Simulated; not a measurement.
Defect calculation, host MoSe₂

Method: DFT PBE+D3(BJ), scalar-relativistic, plane waves, PAW. Run with 420 eV cutoff, 3×3×2 k-mesh, shifted by half a step, Gaussian smearing of 0.01 eV, collinear spin in charge -1 alone.

Host crystal, relaxed:

```cif
data_structure
_symmetry_space_group_name_H-M 'P 1'
_symmetry_Int_Tables_number 1
_cell_length_a 3.2766
_cell_length_b 3.2766
_cell_length_c 12.7397
_cell_angle_alpha 90.000
_cell_angle_beta 90.000
_cell_angle_gamma 120.000
_cell_volume 118.45
loop_
_atom_site_label
_atom_site_type_symbol
_atom_site_fract_x
_atom_site_fract_y
_atom_site_fract_z
_atom_site_occupancy
Mo1 Mo 0.66667 0.33333 0.25003 1
Mo2 Mo 0.33333 0.66667 0.74997 1
Se1 Se 0.33333 0.66667 0.38143 1
Se2 Se 0.66667 0.33333 0.88137 1
Se3 Se 0.33333 0.66667 0.11863 1
Se4 Se 0.66667 0.33333 0.61857 1
```

Supercell of 24 atoms, rows in host cell vectors: 0 -2 0; -2 0 0; 0 0 -1. Atoms relax at the host's cell from a start displaced at random by 0.06 Å near the defect, so other minima may exist. The cell is small, so energies carry finite-size errors of tenths of an eV. The host's Kohn–Sham gap is 0.74 eV. Atoms are taken from and returned to the elements' standard states. Charged cells are corrected for image charges with the computed static dielectric tensor (mean 14.7) and aligned with the host's potential at far atoms (alignment terms reach 2.20 eV; the program doubts the alignment in some charges, where it is up to 2.20 eV). No band-filling term is added, and the Fermi level counts from the host's valence band top.

Starting moments were lost in some runs.

The defect is an interstitial at (0.000, 0.000, 0.000) of the host cell.

```json
{"charge": "0", "E_f at the valence band top (eV)": "3.51", "over the neutral state (eV)": "0.00", "moment (μB)": "0.00", "largest move (Å)": "0.95", "atoms near the site": "2 Se at 2.31 Å"}
{"charge": "-1", "E_f at the valence band top (eV)": "4.37", "over the neutral state (eV)": "0.85", "moment (μB)": "0.00", "largest move (Å)": "0.98", "atoms near the site": "2 Se at 2.32 Å"}
{"charge": "-2", "E_f at the valence band top (eV)": "5.10", "over the neutral state (eV)": "1.59", "moment (μB)": "0.00", "largest move (Å)": "1.20", "atoms near the site": "1 Se at 2.29 Å, 1 Se at 2.37 Å, 1 Se at 2.98 Å, 1 Se at 3.02 Å"}
```

Among the charges computed the stable one is 0 at the valence band top and stays so across the gap. In charge -1 the extra carrier would gain by moving to a band edge of the host, so it isn't bound in the gap. In charge -1, -2 the cell has partly filled bands: a level of the defect may be part filled, the carrier may sit in the host's bands, or levels may cross between the k points, so transitions that involve it are doubtful. Without the alignment that the program doubts, the level (-1/-2) would lie at 2.04 eV, outside the gap, so these runs don't decide whether the defect changes charge there. Other sites of the defect weren't tried.

Q: Which element is it? Judge by the nearest distance in charge 0 and covalent radii.
A. Ca
B. Mg
C. Sc
D. Se
E. Nb

A: D. The nearest neighbour is Se at 2.31 Å, and the summed covalent radii with Se are 2.96 Å for Ca, 2.61 Å for Mg, 2.84 Å for Nb, 2.90 Å for Sc, 2.40 Å for Se, so Se fits best. Bonds can miss such sums by a tenth of an ångström or more.

Wall time of the runs, where recorded: PBE+D3(BJ) single point (24 atoms), 4.8 s on 4 threads of AMD EPYC 7B13 (Zen 3); PBE+D3(BJ) relaxation (3 runs, 25 atoms), 4.2 to 8.6 min each on 4 threads of virtual AMD Turin (Zen 5). Launch command: `dft run input.yaml --threads 4 --pin off --max-ram 10240MiB --backend cpu --events-out ev --progress --plain --runs-dir out`. The times give a sense of scale, and aren't a controlled comparison. The machines were shared, so the times are rough. The program was a development build.
